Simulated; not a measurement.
Input and command of a calculation (plane waves; scalar-relativistic PAW potentials unless the input names others):

```yaml
crystal:
  lattice:
    - [2.7360227188, 0.0, 0.0]
    - [0.0, 5.5240077163, 0.0]
    - [0.0, 0.0, 2.6706973174]
  atoms:
    - { symbol: Ga, position: [0.0, 0.5, 0.8247705927] }
    - { symbol: As, position: [0.0, 0.0, 0.8252294073] }
basis:
  ecutwfc: 420
kpoints:
  mp_grid: { grid: [24, 12, 24] }
hamiltonian:
  xc: pbe
scf:
  occupations: { method: gaussian, width: 0.15 }
  max_iter: 60
output:
  forces: true
  eigenvalues: true
  stress: true
total_charge: 6
```

```bash
dft run input.yaml --threads 1 --pin off --max-ram 2560MiB --backend cpu --events-out ev --progress --plain --runs-dir out
```

Abridged log:
```
Pseudopotentials: kind: paw
Pseudopotential: Ga, paw, valence charge 13, recommended cutoff 420 eV (normal)
Pseudopotential: As, paw, valence charge 15, recommended cutoff 420 eV (normal)
Functional definition: PBE
Crystal: 2 atoms, lattice volume = 40.364 Å³
Basis set: ecut = 420 eV, 803 PW (Γ), exchange–correlation on 40×80×36 points (8 copies of the dense FFT grid, shifted against one another)
Bands: 15, of which v1, the nominal top of the filled ones, is band 11 counted from 1 (10 counted from 0)
Symmetry: 4 space group operations
Space group: Pmm2 (ITA 25), of the structure as read, at distance tolerance 3.4e-5 Å
k-points: 1183 of 6912 (time reversal used)
Initial density: superposition of atomic densities (neutral atoms scaled as one to the charged cell's electrons: chi_scale 0, normalization atom), corrected by the library's trained network
Initial wavefunctions: pseudopotential atomic-orbital guess
Functional: x = pbe(κ = 0.804, μ = 0.21951497), c = pbe(β = 0.06672455)
SCF iter   1: F=—  HF=-8750.175550 eV  |F-HF|=—  |Δ(HF+E_count)|=         —  Δρ=7.00e-1  dr2=1.09e2  ethr=1.77e-3  ⟨swp⟩=5.3  Hψ=99810  notcnv=0
SCF iter   2: F=—  HF=-8692.036140 eV  |F-HF|=—  |Δ(HF+E_count)|=    5.81e1  Δρ=2.92e-1  dr2=1.97e1  ethr=1.77e-3  ⟨swp⟩=4.4  Hψ=62808  notcnv=0  defer=11
SCF iter   3: F=—  HF=-8683.191406 eV  |F-HF|=—  |Δ(HF+E_count)|=    8.84e0  Δρ=2.07e-2  dr2=9.08e-2  ethr=1.77e-3  ⟨swp⟩=5.9  Hψ=60316  notcnv=0  defer=37
SCF iter   4: F=—  HF=-8683.242528 eV  |F-HF|=—  |Δ(HF+E_count)|=   5.11e-2  Δρ=1.51e-2  dr2=4.41e-2  ethr=4.13e-4  ⟨swp⟩=2.7  Hψ=37829  notcnv=0  defer=7
SCF iter   5: F=—  HF=-8683.340336 eV  |F-HF|=—  |Δ(HF+E_count)|=   9.78e-2  Δρ=2.27e-2  dr2=1.02e-1  ethr=2.00e-4  ⟨swp⟩=2.9  Hψ=41049  notcnv=0  defer=11
SCF iter   6: F=—  HF=-8683.285137 eV  |F-HF|=—  |Δ(HF+E_count)|=   5.52e-2  Δρ=9.33e-3  dr2=1.74e-2  ethr=2.00e-4  ⟨swp⟩=2.0  Hψ=37766  notcnv=0  defer=2
SCF iter   7: F=—  HF=-8683.275296 eV  |F-HF|=—  |Δ(HF+E_count)|=   9.84e-3  Δρ=8.77e-4  dr2=1.59e-4  ethr=7.90e-5  ⟨swp⟩=2.0  Hψ=35180  notcnv=0  defer=1
SCF iter   8: F=—  HF=-8683.275203 eV  |F-HF|=—  |Δ(HF+E_count)|=   9.29e-5  Δρ=1.36e-4  dr2=3.85e-6  ethr=7.21e-7  ⟨swp⟩=2.1  Hψ=24768  notcnv=0  defer=7
SCF iter   9: F=—  HF=-8683.275090 eV  |F-HF|=—  |Δ(HF+E_count)|=   1.13e-4  Δρ=1.08e-5  dr2=3.08e-8  ethr=4.55e-10  ⟨swp⟩=6.0  Hψ=118401  notcnv=0
SCF iter  10: F=-8683.275090 eV  HF=-8683.275090 eV  |F-HF|=1.90e-9  |Δ(HF+E_count)|=   2.87e-8  Δρ=2.04e-6  dr2=6.88e-10  ethr=1.40e-10  ⟨swp⟩=2.4  Hψ=57212  notcnv=0
SCF 1 converged in 10 iterations: F = -8683.275090 eV  dr2 = 6.88e-10
SCF converged after 10 iterations
Free energy (F): -8683.275090 eV
Harris-Foulkes:  -8683.275090 eV  (|F-HF|=1.90e-9)
Internal energy: -8683.275087 eV  (E = F + TS)
E sigma→0 (E₀):  -8683.275088 eV
Entropy (-TS):   -0.000003 eV (-0.001 meV/atom)
Fermi energy:    3.019553 eV
--- Forces (eV/Å), atoms counted from 1 ---
  atom   1  Ga     0.00000000     0.00000000    -0.00164743
  atom   2  As     0.00000000     0.00000000     0.00218435
--- Stress (GPa, compression-positive) ---
       75.629638       0.000000       0.000000
        0.000000      67.462098       0.000000
        0.000000       0.000000      86.838728
  P = ⅓ Tr σ = 76.6435 GPa (766.435 kbar)
```

What is wrong with this input?

The fault is a net charge on a solid that should be neutral, 6 electrons a cell too few, offset by a uniform background, so that energy and pressure hang on that convention (total_charge: not typed → 6, the first being the value of the sound run). Setting it back cures it. The run converged all the same, with a total energy on another zero, pressure 76.64 GPa (with the neutralising background of the charged cell), largest force 0.002 eV/Å, gap on the mesh 0.61 eV, so convergence alone doesn't show that an input is right. A reference run from the same start on usual settings converged with pressure 0.08 GPa, largest force 0.000 eV/Å, no gap on the mesh.

The run took 31 s on 1 thread of AMD EPYC 9R45 96-Core Processor (Zen 5) (shared host), peak memory 1.1 GiB.